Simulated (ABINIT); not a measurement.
The system is ZrPbO3.

```
CELL_PARAMETERS angstrom
4.20893 0.00000 0.00000
0.00000 4.20893 0.00000
0.00000 0.00000 4.20893
ATOMIC_POSITIONS crystal
Pb 0.50000 0.50000 0.50000
Zr 0.00000 0.00000 0.00000
O 0.00000 0.50000 0.00000
O 0.00000 0.00000 0.50000
O 0.50000 0.00000 0.00000
```

The cell is a database's computed one.

```yaml
Program: ABINIT 10.8.3 (patched build)
Task: single point
Functional: PBE
Potentials_or_basis: JTH PAW PBE v2.0
Cutoff: 626 eV
k_mesh: 6 × 6 × 6
Occupations: fermi-dirac, width 0.05 eV
Spin: no spin polarisation
```

On this cell: pressure -2.8 GPa; largest force zero by symmetry; band gap on the k mesh 2.28 eV, indirect (least direct gap 2.42 eV).

The same run follows on a disturbed copy (atoms moved at random, drawn with an rms of 0.05 Å):

```
CELL_PARAMETERS angstrom
4.20893 0.00000 0.00000
0.00000 4.20893 0.00000
0.00000 0.00000 4.20893
ATOMIC_POSITIONS crystal
Pb 0.49939 0.50042 0.50084
Zr 0.99647 0.00462 0.00465
O 0.99196 0.49880 0.00246
O 0.01083 0.00919 0.48914
O 0.50011 0.00322 0.00910
```

Task: What does the disturbed cell give?

Result: The energy moves by +6.5 meV/atom; pressure -2.4 GPa; largest force 0.828 eV/Å; band gap on the k mesh 2.27 eV, indirect (least direct gap 2.42 eV).

Forces on the atoms (eV/Å):
```
Pb  -0.055 -0.057 -0.077
Zr   0.099 -0.160 -0.367
O    0.025  0.329 -0.179
O   -0.029 -0.066  0.825
O   -0.041 -0.046 -0.201
```

Stress tensor (GPa, compression positive):
```
-2.54 -0.02 -0.01
-0.02 -2.58 -0.04
-0.01 -0.04 -2.22
```

Caveats: spin-orbit coupling is left out, which as a rule narrows the gap of such compounds by several tenths of an eV.

A k mesh can miss the band edges.

Of two timed runs behind this (PBE single point; inputs of 5 atoms), the shorter took 1.9 min of wall time and the longer 8.2 min, on one thread of Arm Neoverse V1. Launch command: `abinit run.abi > log 2>&1`. The hosts were shared with other jobs, which can slow a run.
